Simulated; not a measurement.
All numbers below come from DFT r2SCAN, scalar-relativistic, plane waves, PAW. All cells share a 500 eV cutoff and Γ-centred k meshes spaced at most 0.3 Å⁻¹ (0.19 for metals, 2π included).

All energies are static (0 K, no zero-point motion). Larger cells and other orderings weren't all tried, so the list isn't exhaustive. For metals, differences of a few meV/atom aren't resolved. Spin–orbit coupling is left out. No run is spin-polarised.

6 distinct structures were compared, and only named types are asked about.

**Question.** Which is lower for TaN, the wurtzite or the rock salt structure, and by how much?

**Answer.** The rock salt structure, by 56 meV/atom. It takes 10.6 Å³/atom against 12.9.

**Question.** Which is lower for TaN, the wurtzite or the tungsten carbide structure, and by how much?

**Answer.** The tungsten carbide structure, by 431 meV/atom. It takes 10.8 Å³/atom against 12.9.

**Question.** Which is lower for TaN, the tungsten carbide or the rock salt structure, and by how much?

**Answer.** The tungsten carbide structure, by 374 meV/atom. It takes 10.8 Å³/atom against 10.6.

Cost: 9 of the runs behind this (r2SCAN cell relaxation) took 22 s to 5.4 min of wall time each (median 85 s), on one thread of various AMD EPYC, Arm Neoverse and Intel Xeon processors. The hosts were shared, so the times are rough. The program was a development build.
